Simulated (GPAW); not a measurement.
# SnS2 (Berndtite-2T) (P-3m1) in GPAW: further runs

The runs below take SnS2 (Berndtite-2T) through band structure, with revPBE, LDA, PBE.

Everything below comes from runs of GPAW 26.7.0. Logs are shortened: lines on timing, memory, paths and dates and some standing lists are left out, and cuts for length are marked. The log counts tension as positive stress, the text compression.

## 1. The crystal as given

Symmetry: P-3m1, No. 164, trigonal system. Conventional cell: a = 3.639 Å, b = 3.639 Å, c = 5.868 Å, α = 90.00°, β = 90.00°, γ = 120.00°. Sn (site symmetry -3m) is surrounded by 6 S at 2.56 Å. S (site symmetry 3m) has 3 Sn at 2.56 Å as nearest neighbours.

## 2. Band structure, revPBE, spin-orbit coupling, no magnetisation

run.py reads:

```python
import numpy as np
from ase import Atoms
from ase.dft.bandgap import bandgap
from ase.io import write
from ase.units import GPa
from gpaw import GPAW, PW
from gpaw.spinorbit import soc_eigenstates

atoms = Atoms(['Sn', 'S', 'S'],
              cell=[[3.639, 0.0, 0.0],
                    [-1.8195, 3.1514664444, 0.0],
                    [0.0, 0.0, 5.868]],
              scaled_positions=[[0.0, 0.0, 0.0],
                                [0.6666666667, 0.3333333333, 0.75],
                                [0.3333333333, 0.6666666667, 0.25]],
              pbc=True)

calc = GPAW(mode=PW(600),
            xc='revPBE',
            kpts={'size': (6, 6, 3), 'gamma': True},
            occupations={'name': 'fermi-dirac', 'width': 0.05},
            nbands=24,
            convergence={'density': 1e-05, 'energy': 1e-05},
            maxiter=150,
            txt='gpaw.txt')
atoms.calc = calc
energy = atoms.get_potential_energy()
forces = atoms.get_forces()
stress = atoms.get_stress()
calc.write('gs.gpw')
write('result.traj', atoms)
print(f'Energy: {energy:.6f} eV')
print('Forces (eV/A):')
print(forces.round(4))
print('Stress (GPa):', (stress / GPa).round(3))
print('Fermi level:', round(calc.get_fermi_level(), 4), 'eV')
print(f'Gap: {bandgap(calc)[0]:.4f} eV, direct: {bandgap(calc, direct=True)[0]:.4f} eV')

path = atoms.cell.bandpath('GMKGALHA,LM,KH', npoints=80, eps=1e-4)
bs_calc = calc.fixed_density(kpts=path, symmetry='off', nbands=38,
                             convergence={'bands': 'CBM+6.0', 'eigenstates': 1e-6}, txt='bands.txt')
bs = bs_calc.band_structure()
bs.write('bs.json')
print(f'Gap on the path: {bandgap(bs_calc)[0]:.4f} eV')

soc = soc_eigenstates(bs_calc, theta=0, phi=0)
np.savetxt('soc_bands.dat', soc.eigenvalues(), fmt='%.4f')
mesh = soc_eigenstates('gs.gpw', theta=0, phi=0)
np.savetxt('soc_mesh.dat', mesh.eigenvalues(), fmt='%.4f')
print('Fermi level with spin-orbit coupling:', round(mesh.fermi_level, 4), 'eV')
```

Potentials or basis: the program's PAW data sets (release 1.2.1) made for this functional, pw.

Run with:

```sh
$ OMP_NUM_THREADS=1 python run.py
```

gpaw.txt:

```text
__  _  _
 | _ |_)|_||  |
 |__||  | ||/\| - 26.7.0

Input parameters:
  mode=PW(ecut=600.0),
  convergence={'density': 1e-05, 'energy': 1e-05},
  kpts=MonkhorstPack(size=(6, 6, 3), gamma=True),
  maxiter=150,
  nbands=24,
  occupations=Occupations(name='fermi-dirac', width=0.05),
  xc=XC(name='revPBE')

Diagonalizing LCAO Hamiltonian
Converting LCAO to pw mode

            S

         S

       Sn

Atoms  # Å, Bohr magnetons
|   | symbol |         x |        y |        z |    initial magnetic moments |
|---|--------|-----------|----------|----------|-----------------------------|
| 0 |     Sn |  0.000000 | 0.000000 | 0.000000 | ( 0.0000,  0.0000,  0.0000) |
| 1 |      S |  1.819500 | 1.050489 | 4.401000 | ( 0.0000,  0.0000,  0.0000) |
| 2 |      S | -0.000000 | 2.100978 | 1.467000 | ( 0.0000,  0.0000,  0.0000) |

Unit cell  # Å
| periodic |         x |        y |        z |  lengths |     angles |
|----------|-----------|----------|----------|----------|------------|
|      yes |  3.639000 | 0.000000 | 0.000000 | 3.639000 |  90.000000 |
|      yes | -1.819500 | 3.151466 | 0.000000 | 3.639000 |  90.000000 |
|      yes |  0.000000 | 0.000000 | 5.868000 | 5.868000 | 120.000000 |

Number of symmetries: 12
Symmetry operations  # r_c * U_cc + t_c -> r_c
|    | kind |            matrix            |
|----|------|------------------------------|
|  0 |  σ   |  1, 1, 0,  0,-1, 0,  0, 0, 1 |
|  1 |  S6  |  1, 1, 0, -1, 0, 0,  0, 0,-1 |
|  2 |  E   |  1, 0, 0,  0, 1, 0,  0, 0, 1 |
|  3 |  C2  |  1, 0, 0, -1,-1, 0,  0, 0,-1 |
|  4 |  C2  |  0, 1, 0,  1, 0, 0,  0, 0,-1 |
|  5 |  C3  |  0, 1, 0, -1,-1, 0,  0, 0, 1 |
|  6 |  S6  |  0,-1, 0,  1, 1, 0,  0, 0,-1 |
|  7 |  σ   |  0,-1, 0, -1, 0, 0,  0, 0, 1 |
|  8 |  σ   | -1, 0, 0,  1, 1, 0,  0, 0, 1 |
|  9 |  i   | -1, 0, 0,  0,-1, 0,  0, 0,-1 |
| 10 |  C3  | -1,-1, 0,  1, 0, 0,  0, 0, 1 |
| 11 |  C2  | -1,-1, 0,  0, 1, 0,  0, 0,-1 |

BZ-sampling:
  Number of BZ points: 108
  Number of IBZ points: 17

  Monkhorst-Pack size: [6, 6, 3]
  Monkhorst-Pack shift: [0.08333333333333333, 0.08333333333333333, 0.0]

K-points  # in reciprocal-cell coordinates
|     |                                coordinates |     weight |
|-----|--------------------------------------------|------------|
|   0 | (  0.00000000,   0.00000000,   0.00000000) | 0.00925926 |
|   1 | (  0.00000000,   0.00000000,   0.33333333) | 0.01851852 |
|   2 | (  0.16666667,   0.00000000,  -0.33333333) | 0.05555556 |
|   3 | (  0.16666667,   0.00000000,   0.00000000) | 0.05555556 |
|   4 | (  0.16666667,   0.00000000,   0.33333333) | 0.05555556 |
|   5 | (  0.33333333,  -0.16666667,   0.00000000) | 0.05555556 |
|   6 | (  0.33333333,  -0.16666667,   0.33333333) | 0.11111111 |
|   7 | (  0.33333333,   0.00000000,  -0.33333333) | 0.05555556 |
|   8 | (  0.33333333,   0.00000000,   0.00000000) | 0.05555556 |
|   9 | (  0.33333333,   0.00000000,   0.33333333) | 0.05555556 |
| ... |                                            |            |
|  16 | (  0.50000000,   0.50000000,   0.33333333) | 0.05555556 |

Plane wave coefficients: 2297
Cutoff: 600.0 eV

Spin-components: 1 (collinear spins)
Bands:           24
Projectors:      16
Spin-degeneracy: 2
Datatype:        complex128

Parallelization:
  kpt:    1
  domain: 1
  band:   1

Density:
  Valence electrons: 26.0
  Components: 1
  Grid points: [21 21 35]
  Charge: 0.0  # |e|

Potential:
  Grid points: [21 21 35]

species:
  Sn:
    name:    Tin
    Z:       50.0
    valence: 14
    core:    36
    charge:  0.0  # [|e|]
    compensation charges:
      type: gauss
      rc: 0.38  # [Å]
      lmax: 2
    cutoffs:
      filter: 2.23  # [Å]
      core: 2.35  # [Å]
    projectors
    | kind |    occ | energy [eV] | rcut [Å] |
    |------|--------|-------------|----------|
    |   5s |  2.000 |     -10.469 |    1.201 |
    |   5p |  2.000 |      -3.642 |    1.270 |
    |   4d | 10.000 |     -25.826 |    1.185 |
    |    s |        |      16.742 |    1.201 |
    |    p |        |      23.569 |    1.270 |
    |    d |        |       1.385 |    1.185 |

    Using partial waves for Sn as LCAO basis

  S:
    name:    Sulfur
    Z:       16.0
    valence: 6
    core:    10
    charge:  0.0  # [|e|]
    compensation charges:
      type: gauss
      rc: 0.24  # [Å]
      lmax: 2
    cutoffs:
      filter: 1.77  # [Å]
      core: 1.66  # [Å]
    projectors
    | kind |    occ | energy [eV] | rcut [Å] |
    |------|--------|-------------|----------|
    |   3s |  2.000 |     -17.230 |    0.974 |
    |   3p |  4.000 |      -6.978 |    0.979 |
    |    s |        |       9.981 |    0.974 |
    |    p |        |      20.234 |    0.979 |
    |    d |        |       0.000 |    0.900 |

    Using partial waves for S as LCAO basis

Reference energy: -189737.868092  # eV

eigensolver:
  PPCG
  Converge bands: occupied
  niter=2

density mixing:
  MSR1-Mixer
  Pratt-step length: 0.05
  Maximum mixing coefficient: 0.75
  Old densities: 10
  SVD Regularization: 0.005
  Good broyden scale: 1.0
  Trust region scale: 1.0
  Backstep threshold: 4.0
  History deletion threshold: 6.0
  Fourier metric: weight=20.0, sigma=0.015

occupation numbers:
  Fermi-Dirac:
    width: 0.0500  # eV

poisson solver:
  ecut: 4800.0  # eV

xc functional:
  name: revPBE with 2 nearest neighbor stencil

convergence criteria:
- Maximum integral of absolute [dens]ity change: 1e-05 electrons / valence electron
- Maximum [total energy] change in last 3 cyles: 1e-05 eV / valence electron
- Maximum integral of absolute [eigenst]ate change: 4e-08 eV^2 / valence electron
maximum number of iterations: 150

SCF iterations
|iter     | |      energy | eigst |  dens |
|---------|-|-------------|-------|-------|
|iter:   1| |  -12.871648 | +0.14 |       |
|iter:   2| |  -12.779295 | -1.76 | -1.13 |
|iter:   3| |  -12.460303 | -1.60 | -1.18 |
|iter:   4| |  -12.429320 | -2.42 | -1.62 |
|iter:   5| |  -12.429906 | -3.89 | -2.01 |
|iter:   6| |  -12.430077 | -3.93 | -2.32 |
|iter:   7| |  -12.430093c| -5.57 | -3.35 |
|iter:   8| |  -12.430097c| -6.67 | -3.88 |
|iter:   9| |  -12.430097c| -7.61c| -4.47 |
|iter:  10| |  -12.430097c| -8.20c| -5.30c|

Converged in 10 steps
Energy contributions relative to reference atoms: (reference = -189737.868092)

Energy contributions:
  Kinetic:          25.962102
  Coulomb:         -23.393529
  Zero:              0.113931
  External:          0.000000
  Xc:              -15.112602
  Entropy:          -0.000000
  Spinorbit:         0.000000
  ----------------------------
  Free energy:     -12.430097
  Extrapolated:    -12.430097

dipole moment: (-6.028465, -10.441608, -19.442173)  # |e|*Ang

Fermi level: 5.599
Eigenvalues  # (at kpt = [0.000, 0.000, 0.000])
| band index |      eig [eV] | occ [0-2] |
|------------|---------------|-----------|
|          0 |       -16.139 |     2.000 |
|        ... |               |           |
|          5 |        -9.006 |     2.000 |
|          6 |        -6.934 |     2.000 |
|          7 |        -0.764 |     2.000 |
|          8 |         4.197 |     2.000 |
|          9 |         4.197 |     2.000 |
|         10 |         4.474 |     2.000 |
[... 8 lines left out ...]
|         19 |        14.335 |     0.000 |
|         20 |        15.748 |     0.000 |
|        ... |               |           |
|         23 |        16.606 |     0.000 |

Gap: 1.512 eV
Transition (v -> c):
  (s=0, k=0, n=12, [0.00, 0.00, 0.00]) -> (s=0, k=16, n=13, [0.50, 0.50, 0.33])
Direct/indirect transitions are different
Direct gap: 2.072 eV
Transition at: (s=0, k=16, n=12, [0.50, 0.50, 0.33])

Forces  # eV/Ang
|        x |        y |        z |
|----------|----------|----------|
|  0.00000 | -0.00000 |  0.00000 |  # Sn   0
| -0.00000 | -0.00000 | -0.22591 |  # S    1
| -0.00000 | -0.00000 |  0.22591 |  # S    2

Stress tensor  # eV/Ang^3
|         x |         y |         z |
|-----------|-----------|-----------|
| -0.035241 |  0.000000 |  0.000000 |
|  0.000000 | -0.035241 | -0.000000 |
|  0.000000 | -0.000000 | -0.033249 |

# Writing to gs.gpw (mode='')
```

Wall time 91 s (1 thread of Arm Neoverse V1, shared host); peak memory 0.37 GiB.

Results:

- Free energy: -12.4301 eV
- Pressure: 5.5 GPa
- Largest force: 0.226 eV/Å
- Band gap on the k mesh: 1.50 eV, indirect (least direct gap 2.07 eV)
- Band gap along the path: 1.50 eV, indirect (least direct gap 2.02 eV)

Forces in eV/Å, atoms in the order of the input:
```
Sn   0.000  0.000  0.000
S    0.000  0.000 -0.226
S    0.000  0.000  0.226
```

Levels at the corners of the path, in eV from the valence-band top:
```csv
point,band 22,band 23,band 24,band 25,band 26,band 27,band 28,band 29,band 30,band 31
Γ,-0.41,-0.37,-0.37,-0.01,-0.01,2.07,2.07,3.67,3.67,5.26
M,-2.56,-1.03,-1.03,-0.32,-0.32,1.77,1.77,4.51,4.52,5.99
K,-3.23,-1.42,-1.42,-1.42,-1.42,2.11,2.11,6.86,6.86,7.11
Γ,-0.41,-0.37,-0.37,-0.01,-0.01,2.07,2.07,3.67,3.67,5.26
A,-0.69,-0.28,-0.28,-0.23,-0.23,3.18,3.18,3.74,3.74,5.02
L,-1.82,-0.75,-0.75,-0.66,-0.66,1.56,1.56,4.74,4.74,5.59
H,-3.60,-0.38,-0.38,-0.36,-0.36,3.12,3.12,5.30,5.30,5.52
A,-0.69,-0.28,-0.28,-0.23,-0.23,3.18,3.18,3.74,3.74,5.02
L,-1.82,-0.75,-0.75,-0.66,-0.66,1.56,1.56,4.74,4.74,5.59
M,-2.56,-1.03,-1.03,-0.32,-0.32,1.77,1.77,4.51,4.52,5.99
K,-3.23,-1.42,-1.42,-1.42,-1.42,2.11,2.11,6.86,6.86,7.11
H,-3.60,-0.38,-0.38,-0.36,-0.36,3.12,3.12,5.30,5.30,5.52
```

Caveat: spin-orbit coupling was added after a scalar SCF, so levels and gaps hold it while energy, forces, pressure and moments don't; this program's spin-orbit splittings come out too wide for heavy elements; this functional lacks dispersion, which binds the layers, so the pressure and a relaxed spacing across them are unreliable.

## 3. Band structure, LDA

run.py reads:

```python
from ase.dft.bandgap import bandgap
from ase.io import write
from ase.spacegroup import crystal
from ase.units import GPa
from gpaw import GPAW, PW

# Sn 1a
# S 2d
atoms = crystal(['Sn', 'S'],
                basis=[[0.0, 0.0, 0.0],
                       [0.6666666667, 0.3333333333, 0.75]],
                spacegroup=164, setting=1,  # P-3m1
                cellpar=[3.639, 3.639, 5.868, 90.0, 90.0, 120.0],
                primitive_cell=True)

calc = GPAW(mode=PW(600),
            xc='LDA',
            kpts={'size': (6, 6, 3), 'gamma': True},
            occupations={'name': 'fermi-dirac', 'width': 0.05},
            setups={'S': 'v3'},
            nbands=-11,
            convergence={'density': 1e-05, 'energy': 1e-05},
            maxiter=150,
            txt='gpaw.txt')
atoms.calc = calc
energy = atoms.get_potential_energy()
forces = atoms.get_forces()
stress = atoms.get_stress()
calc.write('gs.gpw')
write('result.traj', atoms)
print(f'Energy: {energy:.6f} eV')
print('Forces (eV/A):')
print(forces.round(4))
print('Stress (GPa):', (stress / GPa).round(3))
print('Fermi level:', round(calc.get_fermi_level(), 4), 'eV')
print(f'Gap: {bandgap(calc)[0]:.4f} eV, direct: {bandgap(calc, direct=True)[0]:.4f} eV')

path = atoms.cell.bandpath('GMKGALHA,LM,KH', npoints=100, eps=1e-4)
bs_calc = calc.fixed_density(kpts=path, symmetry='off', nbands=-23,
                             convergence={'bands': 'CBM+6.0', 'eigenstates': 1e-6}, txt='bands.txt')
bs = bs_calc.band_structure()
bs.write('bs.json')
print(f'Gap on the path: {bandgap(bs_calc)[0]:.4f} eV')
```

Potentials or basis: the program's PAW data sets (release 1.2.1) made for this functional, newer versions, pw.

Run with:

```sh
$ OMP_NUM_THREADS=1 python run.py
```

gpaw.txt:

```text
__  _  _
 | _ |_)|_||  |
 |__||  | ||/\| - 26.7.0

Input parameters:
  mode=PW(ecut=600.0),
  convergence={'density': 1e-05, 'energy': 1e-05},
  kpts=MonkhorstPack(size=(6, 6, 3), gamma=True),
  maxiter=150,
  nbands=-11,
  occupations=Occupations(name='fermi-dirac', width=0.05),
  setups={'S': 'v3'},
  xc=XC(name='LDA')

Diagonalizing LCAO Hamiltonian
Converting LCAO to pw mode

            S

         S

       Sn

Atoms  # Å, Bohr magnetons
|   | symbol |         x |        y |        z |    initial magnetic moments |
|---|--------|-----------|----------|----------|-----------------------------|
| 0 |     Sn |  0.000000 | 0.000000 | 0.000000 | ( 0.0000,  0.0000,  0.0000) |
| 1 |      S |  1.819500 | 1.050489 | 4.401000 | ( 0.0000,  0.0000,  0.0000) |
| 2 |      S | -0.000000 | 2.100978 | 1.467000 | ( 0.0000,  0.0000,  0.0000) |

Unit cell  # Å
| periodic |         x |        y |        z |  lengths |     angles |
[... 173 lines left out ...]
  Zero:             -0.154007
  External:          0.000000
  Xc:              -17.033542
  Entropy:          -0.000000
  Spinorbit:         0.000000
  ----------------------------
  Free energy:     -15.240616
  Extrapolated:    -15.240616

dipole moment: (-6.095930, -10.558461, -19.659752)  # |e|*Ang

Fermi level: 5.143
Eigenvalues  # (at kpt = [0.000, 0.000, 0.000])
| band index |      eig [eV] | occ [0-2] |
|------------|---------------|-----------|
|          0 |       -16.359 |     2.000 |
|        ... |               |           |
|          5 |        -9.378 |     2.000 |
|          6 |        -7.234 |     2.000 |
|          7 |        -1.242 |     2.000 |
|          8 |         3.844 |     2.000 |
|          9 |         3.844 |     2.000 |
|         10 |         4.152 |     2.000 |
[... 8 lines left out ...]
|         19 |        13.930 |     0.000 |
|         20 |        14.839 |     0.000 |
|        ... |               |           |
|         23 |        15.892 |     0.000 |

Gap: 1.252 eV
Transition (v -> c):
  (s=0, k=0, n=12, [0.00, 0.00, 0.00]) -> (s=0, k=16, n=13, [0.50, 0.50, 0.33])
Direct/indirect transitions are different
Direct gap: 1.731 eV
Transition at: (s=0, k=0, n=12, [0.00, 0.00, 0.00])

Forces  # eV/Ang
|        x |        y |        z |
|----------|----------|----------|
| -0.00000 |  0.00000 |  0.00000 |  # Sn   0
|  0.00000 |  0.00000 |  0.05950 |  # S    1
| -0.00000 | -0.00000 | -0.05950 |  # S    2

Stress tensor  # eV/Ang^3
|        x |        y |        z |
|----------|----------|----------|
| 0.005818 | 0.000000 | 0.000000 |
| 0.000000 | 0.005818 | 0.000000 |
| 0.000000 | 0.000000 | 0.006093 |

# Writing to gs.gpw (mode='')
```

stdout:

```text
Energy: -15.240616 eV
Forces (eV/A):
[[-0.      0.      0.    ]
 [ 0.      0.      0.0595]
 [-0.     -0.     -0.0595]]
Stress (GPa): [0.932 0.932 0.976 0.    0.    0.   ]
Fermi level: 5.1433 eV
Gap: 1.2515 eV, direct: 1.7308 eV
Gap on the path: 1.2389 eV
```

Run time: 1.9 min. Hardware: 1 thread of Arm Neoverse V1, shared host; peak memory 0.37 GiB.

What came out:

| Quantity | Value |
| --- | --- |
| Free energy | -15.2406 eV |
| Pressure | -0.9 GPa |
| Largest force | 0.059 eV/Å |
| Band gap on the k mesh | 1.25 eV, indirect (least direct gap 1.73 eV) |
| Band gap along the path | 1.24 eV, indirect (least direct gap 1.73 eV) |

Forces in eV/Å, atoms in the order of the input:
```
Sn   0.000  0.000  0.000
S    0.000  0.000  0.059
S    0.000  0.000 -0.059
```

Levels at the corners of the path, in eV from the valence-band top:
```tsv
point	band 10	band 11	band 12	band 13	band 14	band 15	band 16	band 17
Γ	-0.69	-0.39	-0.39	-0.01	1.72	3.42	5.25	5.25
M	-2.84	-2.64	-1.12	-0.31	1.56	4.24	5.72	5.94
K	-3.66	-3.32	-1.49	-1.49	1.85	6.84	6.84	7.58
Γ	-0.69	-0.39	-0.39	-0.01	1.72	3.42	5.25	5.25
A	-0.78	-0.78	-0.24	-0.24	2.95	3.50	4.98	4.98
L	-2.47	-1.87	-0.79	-0.68	1.32	4.46	5.30	6.22
H	-4.19	-3.72	-0.37	-0.37	2.95	5.15	5.15	6.88
A	-0.78	-0.78	-0.24	-0.24	2.95	3.50	4.98	4.98
L	-2.47	-1.87	-0.79	-0.68	1.32	4.46	5.30	6.22
M	-2.84	-2.64	-1.12	-0.31	1.56	4.24	5.72	5.94
K	-3.66	-3.32	-1.49	-1.49	1.85	6.84	6.84	7.58
H	-4.19	-3.72	-0.37	-0.37	2.95	5.15	5.15	6.88
```

Caveat: spin-orbit coupling is left out, which moves the levels of the heavy elements.

(Continued in part 2 of 2.)
